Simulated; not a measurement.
TaTi:

```xyz
2
Lattice="1.6329 -2.2975 0.0000 1.6329 2.2975 0.0000 0.0000 0.0000 4.6841" Properties=species:S:1:pos:R:3 pbc="T T T"
Ta    0.0000    0.0000    0.0000
Ti    1.6329    0.0000    2.3421
```

The cell comes from a database or a generator and needn't be the stable form of this composition.

Base run:

* Program: an electronic-structure code
* Functional: LDA
* Potentials or basis: all-electron LAPW, scalar-relativistic
* Cutoff: 272 eV (chosen from the basis error)
* Basis error allowed: 0.001 eV/atom
* k mesh: 10 × 10 × 6
* Occupations: fermi-dirac, width 0.05 eV
* Spin: no spin polarisation

Its results: pressure -9.2 GPa.

Q: The run is repeated on the same cell with these changes: functional from LDA to PBEsol. What comes out?

A: Pressure -4.4 GPa.

PBEsol binds less tightly than LDA, so the same cell stands under more pressure.

Time and hardware: two timed runs behind this (inputs of 2 atoms) took 44 s of wall time each, on one thread of Arm Neoverse V2. The hosts were shared with other jobs. The program was a development build.
